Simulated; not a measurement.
## Relaxing calcium (fcc)

All numbers below come from DFT, BLYP, plane waves (420 eV) with PAW, scalar-relativistic. (PAW data from PBE, frozen cores regenerated.)

k-point mesh 10×10×10, Fermi-Dirac smearing 0.1 eV, no spin polarisation. Cell and atoms relax.

Starting structure:

```yaml
crystal:
  lattice:
    - [0.0, 2.7942, 2.7942]
    - [2.7942, 0.0, 2.7942]
    - [2.7942, 2.7942, 0.0]
  atoms:
    - { symbol: Ca, position: [0.0, 0.0, 0.0] }
hamiltonian:
  xc: blyp
  pseudopotentials:
    kind: paw
    paw:
      Ca: "pseudopotentials/Ca.paw"
basis:
  ecutwfc: 420
  fft_grid_basis: typed
kpoints:
  mp_grid: { grid: [10, 10, 10], shift: [0, 0, 0] }
magnetization:
  spin_polarized: false
scf:
  occupations: { method: fermi_dirac, width: 0.1 }
relax:
  max_steps: 60
  f_tol: 0.01
  cell: {}
```

Question: The pressure at the start is -0.4 GPa. By how much does the volume change?

Answer: From 43.63 to 42.55 Å³ per atom, -2.5 %. The final cell has a = 5.542 Å.

Question: How much energy does the relaxation gain?

Answer: 1.3 meV per atom.

The BLYP relaxation behind this took 6.5 s on one thread (processor not recorded). The program was a development build.
